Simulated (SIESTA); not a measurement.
Crystal: SiO2.

```
Si O
1.0
     5.06052    0.00000    0.00000
    -2.53026    4.38254    0.00000
     0.00000    0.00000    5.54135
Si O
3 6
Direct
  0.50000 0.00000 0.00000
  0.50000 0.50000 0.66667
  0.00000 0.50000 0.33333
  0.20861 0.79139 0.16667
  0.20861 0.41721 0.50000
  0.41721 0.20861 0.83333
  0.79139 0.20861 0.16667
  0.79139 0.58279 0.50000
  0.58279 0.79139 0.83333
```

The cell comes from a database or a generator and needn't be the stable form of this composition.

Base run:

- Program: SIESTA 5.4.2
- Functional: LDA
- Potentials or basis: PseudoDojo 0.4 standard (LDA files)
- Basis: DZP (energy shift 0.003 Ry)
- Grid cutoff: 800 Ry
- Energy shift: 0.003 Ry
- k mesh: 6 × 6 × 5
- Occupations: fermi-dirac, width 0.05 eV
- Spin: no spin polarisation

Its results: band gap on the k mesh 5.69 eV, indirect (least direct gap 5.90 eV); pressure -0.4 GPa; largest force 0.270 eV/Å.

Task: The run is repeated on the same cell with these changes: functional from LDA to PBEsol; potentials or basis from PseudoDojo 0.4 standard (LDA files) to PseudoDojo 0.4 standard (PBEsol files). What comes out?

Result: Band gap on the k mesh 5.78 eV, indirect (least direct gap 5.99 eV); pressure 4.5 GPa; largest force 0.497 eV/Å.

Caveats: the basis of atomic orbitals isn't converged, which shifts pressures, moduli and gaps.

Wall time of the runs with 9 atoms in the input: LDA band structure, 1.7 min; PBEsol band structure, 2 min. They ran on one thread of AMD EPYC 7R43 (Zen 3). Each time covers all that its run computed. The hosts were shared, so the times are rough.
